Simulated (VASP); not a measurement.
# BP (F-43m) in VASP: notebook

Runs on BP. Level: r2SCAN. Tasks: single point.

Everything below comes from runs of VASP 6.6.1. Logs are shortened: lines on timing, memory, paths and dates and some standing lists are left out, and cuts for length are marked.

## Step 1: The crystal as given

The structure is cubic, space group F-43m (No. 216). Conventional cell: a = 4.538 Å, b = 4.538 Å, c = 4.538 Å, α = 90.00°, β = 90.00°, γ = 90.00°. P (site symmetry -43m) is surrounded by 4 B at 1.97 Å. B (site symmetry -43m) is surrounded by 4 P at 1.97 Å.

## Step 2: Single point, r2SCAN

The input, INCAR:

```
SYSTEM = BP
PREC = Accurate
ENCUT = 460
EDIFF = 1E-7
ISMEAR = 0
SIGMA = 0.05
LREAL = .FALSE.
LASPH = .TRUE.
NELM = 100
ALGO = Normal
ISIF = 2
LWAVE = .FALSE.
LCHARG = .FALSE.
METAGGA = R2SCAN
LMIXTAU = .TRUE.
ADDGRID = .FALSE.
```

The input, KPOINTS:

```
regular mesh
0
G
  7 7 7
  0 0 0
```

The input, POSCAR:

```
BP
1.0
    0.0000000000      2.2690000000      2.2690000000
    2.2690000000      0.0000000000      2.2690000000
    2.2690000000      2.2690000000      0.0000000000
P B
1 1
Direct
    0.7500000000      0.7500000000      0.7500000000
    0.0000000000      0.0000000000      0.0000000000
```

Potentials or basis: VASP PAW PBE potentials, release 64 (P, B).

Run with:

```
$ cat potpaw_PBE.64/P/POTCAR potpaw_PBE.64/B/POTCAR > POTCAR
$ mpirun -np 1 vasp_std > vasp.out
```

OUTCAR:

```text
SYSTEM = BP
   PREC = Accurate
   ENCUT = 460
   EDIFF = 1E-7
   ISMEAR = 0
   LREAL = .FALSE.
   LASPH = .TRUE.
   NELM = 100
   ISIF = 2
   METAGGA = R2SCAN

 Found     20 irreducible k-points:

 Following reciprocal coordinates:
            Coordinates               Weight
  0.000000  0.000000  0.000000      1.000000
  0.142857  0.000000  0.000000      8.000000
  0.285714  0.000000  0.000000      8.000000
  0.428571  0.000000  0.000000      8.000000
  0.142857  0.142857  0.000000      6.000000
  0.285714  0.142857  0.000000     24.000000
   k-points           NKPTS =     20   k-points in BZ     NKDIM =     20   number of bands    NBANDS=      8
   number of dos      NEDOS =    301   number of ions     NIONS =      2
   total plane-waves  NPLWV =  13824
   dimension x,y,z NGX =    24 NGY =   24 NGZ =   24
   dimension x,y,z NGXF=    48 NGYF=   48 NGZF=   48
   ions per type =               1   1
   NGX,Y,Z   is equivalent  to a cutoff of  12.43, 12.43, 12.43 a.u.
   NGXF,Y,Z  is equivalent  to a cutoff of  24.87, 24.87, 24.87 a.u.
 SYSTEM =  BP
   PREC   = accura    normal or accurate (medium, high low for compatibility)
   ISTART =      0    job   : 0-new  1-cont  2-samecut
   ICHARG =      2    charge: 1-file 2-atom 10-const
   ISPIN  =      1    spin polarized calculation?
   LNONCOLLINEAR =      F non collinear calculations
   LSORBIT =      F    spin-orbit coupling
   LASPH  =      T    aspherical Exc in radial PAW
   ENCUT  =  460.0 eV  33.81 Ry    5.81 a.u.   5.61  5.61  5.61*2*pi/ulx,y,z
   NELM   =    100;   NELMIN=  2; NELMDL= -5     # of ELM steps
   EDIFF  = 0.1E-06   stopping-criterion for ELM
   LREAL  =      F    real-space projection
   EDIFFG = 0.1E-05   stopping-criterion for IOM
   NSW    =      0    number of steps for IOM
   IBRION =     -1    ionic relax: 0-MD 1-quasi-New 2-CG
   NFREE  =      0    steps in history (QN), initial steepest desc. (CG)
   ISIF   =      2    stress and relaxation
   ISYM   =      2    0-nonsym 1-usesym 2-fastsym
   POTIM  = 0.5000    time-step for ionic-motion
   TEBEG  =    0.0;   TEEND  =   0.0 temperature during run
   PSTRESS=    0.0 pullay stress
   NELECT =       8.0000    total number of electrons
   NUPDOWN=      -1.0000    fix difference up-down
   EMIN   =  10.00;   EMAX   =-10.00  energy-range for DOS
   EFERMI =   0.00;   METHOD = LEGACY
   ISMEAR =     0;   SIGMA  =   0.05  broadening in eV -4-tet -1-fermi 0-gaus
   EFERMI_NEDOS =   21; number of points for ismear=-14 and -15
   IALGO  =     38    algorithm
   IMIX   =      4    mixing-type and parameters
     AMIX     =   0.40;   BMIX     =  1.00
     AMIX_MAG =   1.60;   BMIX_MAG =  1.00
  volume/ion in A,a.u.               =      11.68        78.83
  Fermi-wavevector in a.u.,A,eV,Ry     =   1.145320  2.164342 17.847562  1.311759
  Thomas-Fermi vector in A             =   2.282009
   LORBIT       =      0    0 simple, 1 ext, 2 COOP (PROOUT), +10 PAW based schemes
   METAGGA = R2SCAN    functional components
   LHFCALC =     F    Hartree Fock is set to
   AEXX    =    0.0000 exact exchange contribution
   IVDW    =     0    specifies the selected vdW correction
   LEPSILON=     F    determine dielectric tensor
   LRPA    =     F    only Hartree local field effects (RPA)
 non-spin polarized calculation
 Gauss-broadening in eV      SIGMA  =   0.05
  energy-cutoff  :      460.00
  volume of cell :       23.36
 maximum number of plane-waves:       534
   NGX = 11   NGY = 11   NGZ = 11

 number of electron       8.0000000 magnetization

 Free energy of the ion-electron system (eV)
  ---------------------------------------------------
  ext. energy  EPLUGINS =         0.00000000
  ---------------------------------------------------
  free energy    TOTEN  =       -17.30444397 eV

  energy without entropy =      -17.30444397  energy(sigma->0) =      -17.30444397

 E-fermi :   7.6875     XC(G=0): -11.5000

 val. band max:        7.3914215007   @ k =   0.0000   0.0000   0.0000
 cond. band min:       8.8377303340   @ k =   0.4286   0.4286   0.0000
 fundamental gap:      1.4463088333
 Fermi energy:         7.6874725564

 k-point     1 :       0.0000    0.0000    0.0000
  band No.  band energies     occupation
      1      -8.8688      2.00000
      2       7.3914      2.00000
      3       7.3914      2.00000
      4       7.3914      2.00000
      5      11.0304      0.00000
      6      11.0304      0.00000
      7      11.0304      0.00000
      8      15.4019      0.00000

 k-point     2 :       0.1429    0.0000    0.0000
  band No.  band energies     occupation
      1      -8.4835      2.00000
      2       5.0029      2.00000
      3       6.8319      2.00000
      4       6.8319      2.00000
      5      11.6947      0.00000
      6      11.8052      0.00000
      7      11.8052      0.00000
      8      16.4449      0.00000

 k-point     3 :       0.2857    0.0000    0.0000
  band No.  band energies     occupation
      1      -7.3647      2.00000
      2       1.4162      2.00000
      3       6.0313      2.00000
      4       6.0313      2.00000
      5      11.7074      0.00000
      6      12.5646      0.00000
      7      12.5646      0.00000
      8      18.0853      0.00000

 k-point     4 :       0.4286    0.0000    0.0000
  band No.  band energies     occupation
      1      -5.7919      2.00000
      2      -1.5196      2.00000
      3       5.5831      2.00000
      4       5.5831      2.00000
      5      11.5526      0.00000
      6      12.4647      0.00000
      7      12.4647      0.00000
      8      18.3402      0.00000

 k-point     5 :       0.1429    0.1429    0.0000
  band No.  band energies     occupation
      1      -8.3544      2.00000
      2       5.8152      2.00000
      3       5.8966      2.00000
      4       5.8966      2.00000
      5      10.2660      0.00000
      6      13.1126      0.00000
      7      13.1126      0.00000
      8      15.3057      0.00000

 k-point     6 :       0.2857    0.1429    0.0000
  band No.  band energies     occupation
      1      -7.4747      2.00000
      2       2.6865      2.00000
      3       5.0683      2.00000
      4       5.3530      2.00000
      5      10.6877      0.00000
      6      13.8457      0.00000
      7      14.2985      0.00000
      8      14.5697      0.00000

 [... further k-points ...]

------------------------ aborting loop because EDIFF is reached ----------------------------------------

  FORCE on cell =-STRESS in cart. coord.  units (eV):
  Direction    XX          YY          ZZ          XY          YZ          ZX
  --------------------------------------------------------------------------------------
  -------------------------------------------------------------------------------------
  Total       -0.0858568     -0.0858568     -0.0858568      0.0000000      0.0000000      0.0000000
  in kB       -5.8877826     -5.8877826     -5.8877826      0.0000000      0.0000000      0.0000000
  external PRESSURE =      -5.8877826 kB  Pullay stress =       0.0000000 kB

 VOLUME and BASIS-vectors are now :
 -----------------------------------------------------------------------------
  energy-cutoff  :      460.00
  volume of cell :       23.36
      direct lattice vectors                 reciprocal lattice vectors
     0.000000000  2.269000000  2.269000000    -0.220361393  0.220361393  0.220361393
     2.269000000  0.000000000  2.269000000     0.220361393 -0.220361393  0.220361393
     2.269000000  2.269000000  0.000000000     0.220361393  0.220361393 -0.220361393

 POSITION                                       TOTAL-FORCE (eV/Angst)
 -----------------------------------------------------------------------------------
      3.40350      3.40350      3.40350         0.000000      0.000000      0.000000
      0.00000      0.00000      0.00000        -0.000000     -0.000000     -0.000000
 -----------------------------------------------------------------------------------
    total drift:                               -0.000000     -0.000000     -0.000000

  FREE ENERGIE OF THE ION-ELECTRON SYSTEM (eV)
  ---------------------------------------------------
  free  energy   TOTEN  =       -17.3044439685 eV

  energy  without entropy=      -17.3044439685  energy(sigma->0) =      -17.30444397
```

OSZICAR:

```text
N       E                     dE             d eps       ncg     rms          rms(c)
DAV:   1     0.516594632259E+01    0.51659E+01   -0.42704E+03   320   0.862E+02
DAV:   2    -0.189232605668E+02   -0.24089E+02   -0.22199E+02   520   0.108E+02
DAV:   3    -0.191686103698E+02   -0.24535E+00   -0.24535E+00   352   0.150E+01
[... 13 lines left out ...]
DAV:  17    -0.173044433392E+02    0.96091E-06   -0.16859E-07   416   0.459E-03    0.235E-03
DAV:  18    -0.173044445761E+02   -0.12368E-05   -0.18445E-07   328   0.428E-03    0.102E-03
DAV:  19    -0.173044439097E+02    0.66637E-06   -0.67861E-08   160   0.238E-03    0.103E-03
DAV:  20    -0.173044440274E+02   -0.11764E-06   -0.35041E-09   160   0.574E-04    0.466E-04
DAV:  21    -0.173044439685E+02    0.58897E-07   -0.18167E-09   160   0.425E-04
   1 F= -.17304444E+02 E0= -.17304444E+02  d E =-.146724E-18
```

Run time: 11 s. Hardware: 1 thread of Intel Xeon 6975P-C (Granite Rapids), shared host; peak memory 0.13 GiB.

The run converged, but some of its settings lie outside the range that counts as converged, so its numbers aren't taken as properties of the crystal.

What came out:

* Free energy: -17.3044 eV
* Pressure: -0.6 GPa
* Band gap on the k mesh: 1.45 eV, indirect (least direct gap 3.64 eV)

Caveat: the PAW data sets were made with another functional, which shifts forces and pressure a little; an odd mesh through Γ misses points on the zone boundary, where band edges often lie.

## Step 3: Single point, r2SCAN

INCAR is that of step 2.

KPOINTS is that of step 2.

The input, POSCAR:

```
BP
1.0
    0.0000000000      2.2690000000      2.2690000000
    2.2690000000      0.0000000000      2.2690000000
    2.2690000000      2.2690000000      0.0000000000
P B
1 1
Direct
    0.7505190000      0.7644060000      0.7695830000
   -0.0083380000     -0.0190460000     -0.0237920000
```

Potentials or basis: VASP PAW PBE potentials, release 64 (P, B).

Run with:

```
$ cat potpaw_PBE.64/P/POTCAR potpaw_PBE.64/B/POTCAR > POTCAR
$ mpirun -np 1 vasp_std > vasp.out
```

Run time: 42 s. Hardware: 1 thread of Intel Xeon 6975P-C (Granite Rapids), shared host; peak memory 0.15 GiB.

These settings aren't checked as converged: the numbers below hold their error.

What came out:

| Property | Result |
| --- | --- |
| Free energy | -16.6593 eV |
| Pressure | 5.8 GPa |
| Largest force | 6.162 eV/Å |
| Band gap on the k mesh | none (metal or under the smearing width) |

Caveat: the PAW data sets were made with another functional, which shifts forces and pressure a little.

## Step 4: Single point, r2SCAN

INCAR, as its differences from that of step 3:

```diff
@@ -2,3 +2,3 @@
 PREC = Accurate
-ENCUT = 460
+ENCUT = 340
 EDIFF = 1E-7
```

The input, KPOINTS:

```
regular mesh
0
G
  10 10 10
  0 0 0
```

The input, POSCAR:

```
BP
1.0
    0.0000000000      2.2690000000      2.2690000000
    2.2690000000      0.0000000000      2.2690000000
    2.2690000000      2.2690000000      0.0000000000
P B
1 1
Direct
    0.7500000000      0.7500000000      0.7500000000
    0.0000000000      0.0000000000      0.0000000000
```

Run with:

```
$ cat potpaw_PBE.64/P/POTCAR potpaw_PBE.64/B/POTCAR > POTCAR
$ mpirun -np 1 vasp_std > vasp.out
```

It took 14 s on 1 thread of Intel Xeon 6975P-C (Granite Rapids), shared host; peak memory 0.12 GiB.

These settings aren't checked as converged: the numbers below hold their error.

Results:

```yaml
Free_energy: -17.3074 eV
Band_gap_on_the_k_mesh: 1.45 eV, indirect (least direct gap 3.64 eV)
```

Caveat: the cutoff is under 1.25 times the usual one of these potentials, so pressure, stress and relaxed cells hold a basis-set (Pulay) error; the PAW data sets were made with another functional, which shifts forces and pressure a little.

## Step 5: Single point, r2SCAN

INCAR is that of step 4.

KPOINTS is that of step 4.

The input, POSCAR:

```
BP
1.0
    0.0000000000      2.2690000000      2.2690000000
    2.2690000000      0.0000000000      2.2690000000
    2.2690000000      2.2690000000      0.0000000000
P B
1 1
Direct
    0.7505190000      0.7644060000      0.7695830000
   -0.0083380000     -0.0190460000     -0.0237920000
```

Potentials or basis: VASP PAW PBE potentials, release 64 (P, B).

Run with:

```
$ cat potpaw_PBE.64/P/POTCAR potpaw_PBE.64/B/POTCAR > POTCAR
$ mpirun -np 1 vasp_std > vasp.out
```

OUTCAR:

```text
SYSTEM = BP
   PREC = Accurate
   ENCUT = 340
   EDIFF = 1E-7
   ISMEAR = 0
   LREAL = .FALSE.
   LASPH = .TRUE.
   NELM = 100
   ISIF = 2
   METAGGA = R2SCAN

 Found    504 irreducible k-points:

 Following reciprocal coordinates:
            Coordinates               Weight
  0.000000  0.000000  0.000000      1.000000
  0.100000  0.000000  0.000000      2.000000
  0.000000  0.100000  0.000000      2.000000
  0.000000  0.000000  0.100000      2.000000
  0.100000  0.100000  0.100000      2.000000
  0.200000  0.000000  0.000000      2.000000
   k-points           NKPTS =    504   k-points in BZ     NKDIM =    504   number of bands    NBANDS=      8
   number of dos      NEDOS =    301   number of ions     NIONS =      2
   total plane-waves  NPLWV =   8000
   dimension x,y,z NGX =    20 NGY =   20 NGZ =   20
   dimension x,y,z NGXF=    40 NGYF=   40 NGZF=   40
   ions per type =               1   1
   NGX,Y,Z   is equivalent  to a cutoff of  10.36, 10.36, 10.36 a.u.
   NGXF,Y,Z  is equivalent  to a cutoff of  20.72, 20.72, 20.72 a.u.
 SYSTEM =  BP
   PREC   = accura    normal or accurate (medium, high low for compatibility)
   ISTART =      0    job   : 0-new  1-cont  2-samecut
   ICHARG =      2    charge: 1-file 2-atom 10-const
   ISPIN  =      1    spin polarized calculation?
   LNONCOLLINEAR =      F non collinear calculations
   LSORBIT =      F    spin-orbit coupling
   LASPH  =      T    aspherical Exc in radial PAW
[... 64 lines left out ...]
      5       9.9316      0.00000
      6      10.2634      0.00000
      7      12.5182      0.00000
      8      15.1744      0.00000
[... 45 lines left out ...]
 k-point     6 :       0.2000    0.0000    0.0000
  band No.  band energies     occupation
      1      -8.2087      2.00000
      2       3.2799      2.00000
      3       5.5825      2.00000
      4       7.6192      2.00000
      5      10.9788      0.00000
      6      11.2010      0.00000
      7      13.7671      0.00000
      8      16.9417      0.00000

 [... further k-points ...]

------------------------ aborting loop because EDIFF is reached ----------------------------------------

  FORCE on cell =-STRESS in cart. coord.  units (eV):
  Direction    XX          YY          ZZ          XY          YZ          ZX
  --------------------------------------------------------------------------------------
  -------------------------------------------------------------------------------------
  Total        0.5940324      0.8668180      0.9601761      1.3823062      1.7117758      1.4418251
  in kB       40.7368296     59.4435906     65.8457847     94.7941089    117.3880757     98.8757228
  external PRESSURE =      55.3420683 kB  Pullay stress =       0.0000000 kB

 VOLUME and BASIS-vectors are now :
 -----------------------------------------------------------------------------
  energy-cutoff  :      340.00
  volume of cell :       23.36
      direct lattice vectors                 reciprocal lattice vectors
     0.000000000  2.269000000  2.269000000    -0.220361393  0.220361393  0.220361393
     2.269000000  0.000000000  2.269000000     0.220361393 -0.220361393  0.220361393
     2.269000000  2.269000000  0.000000000     0.220361393  0.220361393 -0.220361393

 POSITION                                       TOTAL-FORCE (eV/Angst)
 -----------------------------------------------------------------------------------
      3.48062      3.44911      3.43736        -4.047523     -3.388993     -3.193306
      4.44080      4.46510      4.47587         4.047523      3.388993      3.193306
 -----------------------------------------------------------------------------------
    total drift:                               -0.000074     -0.000124     -0.000393

  FREE ENERGIE OF THE ION-ELECTRON SYSTEM (eV)
  ---------------------------------------------------
  free  energy   TOTEN  =       -16.6615935918 eV

  energy  without entropy=      -16.6614292115  energy(sigma->0) =      -16.66151140
```

OSZICAR:

```text
N       E                     dE             d eps       ncg     rms          rms(c)
DAV:   1    -0.187423789116E+01   -0.18742E+01   -0.32487E+03  8224   0.649E+02
DAV:   2    -0.184305023796E+02   -0.16556E+02   -0.15980E+02 12432   0.907E+01
DAV:   3    -0.185846025930E+02   -0.15410E+00   -0.15410E+00  9432   0.115E+01
[... 11 lines left out ...]
DAV:  15    -0.166615868325E+02   -0.51005E-03   -0.17653E-04  8840   0.130E-01    0.137E-02
DAV:  16    -0.166615930914E+02   -0.62589E-05   -0.73709E-06 13152   0.278E-02    0.106E-02
DAV:  17    -0.166615934687E+02   -0.37728E-06   -0.21774E-07  8872   0.547E-03    0.762E-03
DAV:  18    -0.166615936706E+02   -0.20189E-06   -0.32623E-07  8168   0.493E-03    0.362E-03
DAV:  19    -0.166615935918E+02    0.78755E-07   -0.18165E-07  8272   0.442E-03
   1 F= -.16661594E+02 E0= -.16661511E+02  d E =-.164380E-03
```

It took 1.9 min on 1 thread of Intel Xeon 6975P-C (Granite Rapids), shared host; peak memory 0.16 GiB.

The run converged, but some of its settings lie outside the range that counts as converged, so its numbers aren't taken as properties of the crystal.

Results:

| Item | Value |
| --- | --- |
| Free energy | -16.6616 eV |
| Largest force | 6.170 eV/Å |
| Band gap on the k mesh | none (metal or under the smearing width) |

Caveat: the cutoff is under 1.25 times the usual one of these potentials, so pressure, stress and relaxed cells hold a basis-set (Pulay) error; the PAW data sets were made with another functional, which shifts forces and pressure a little.

## Step 6: Single point, r2SCAN

INCAR, as its differences from that of step 5:

```diff
@@ -2,3 +2,3 @@
 PREC = Accurate
-ENCUT = 340
+ENCUT = 400
 EDIFF = 1E-7
```

KPOINTS is that of step 5.

The input, POSCAR:

```
BP
1.0
    0.0000000000      2.2690000000      2.2690000000
    2.2690000000      0.0000000000      2.2690000000
    2.2690000000      2.2690000000      0.0000000000
P B
1 1
Direct
    0.7500000000      0.7500000000      0.7500000000
    0.0000000000      0.0000000000      0.0000000000
```

Potentials or basis: VASP PAW PBE potentials, release 64 (P, B).

Run with:

```
$ cat potpaw_PBE.64/P/POTCAR potpaw_PBE.64/B/POTCAR > POTCAR
$ mpirun -np 1 vasp_std > vasp.out
```

Wall time 19 s (1 thread of Intel Xeon 6975P-C (Granite Rapids), shared host); peak memory 0.14 GiB.

The run converged, but some of its settings lie outside the range that counts as converged, so its numbers aren't taken as properties of the crystal.

Results:

| Item | Value |
| --- | --- |
| Free energy | -17.3099 eV |
| Pressure | -0.6 GPa |
| Band gap on the k mesh | 1.45 eV, indirect (least direct gap 3.64 eV) |

Caveat: the PAW data sets were made with another functional, which shifts forces and pressure a little.

## Step 7: For comparison

An earlier run on the cell as given: functional PBEsol; potentials or basis VASP PAW PBE potentials, release 64 (P, B); cutoff 520 eV; k mesh 10 × 10 × 10; occupations fermi-dirac, width 0.05 eV; no spin polarisation.

* Pressure: -1.9 GPa
* Band gap on the k mesh: 1.13 eV, indirect (least direct gap 3.36 eV)
